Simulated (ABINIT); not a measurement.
Crystal: LaP.

```
La P
1.0
     0.00000    3.01250    3.01250
     3.01250    0.00000    3.01250
     3.01250    3.01250    0.00000
La P
1 1
Direct
  0.00000 0.00000 0.00000
  0.50000 0.50000 0.50000
```

Base run:

```yaml
Program: ABINIT 10.8.3 (patched build)
Functional: r2SCAN
Potentials_or_basis: JTH PAW PBE v2.0
Cutoff: 816 eV
k_mesh: 6 × 6 × 6
Occupations: fermi-dirac, width 0.05 eV
Spin: no spin polarisation
```

Its results: band gap on the k mesh 0.03 eV, indirect (least direct gap 0.26 eV); pressure 2.1 GPa.

Question: The run is repeated on the same cell with these changes: k mesh from 6 × 6 × 6 to 5 × 5 × 5. What comes out?

Answer: Band gap on the k mesh 0.14 eV, indirect (least direct gap 0.42 eV); pressure 2.2 GPa.

Caveats: the PAW data sets were made with another functional, which shifts forces and pressure a little; spin-orbit coupling is left out, which moves the levels of the heavy elements; an odd mesh through Γ misses points on the zone boundary, where band edges often lie (some runs).

Of two timed runs behind this (r2SCAN single point; inputs of 2 atoms), the shorter took 52 s of wall time and the longer 72 s, on one thread of Arm Neoverse V1. Launch command: `abinit run.abi > log 2>&1`. The hosts were shared with other jobs, which can slow a run.
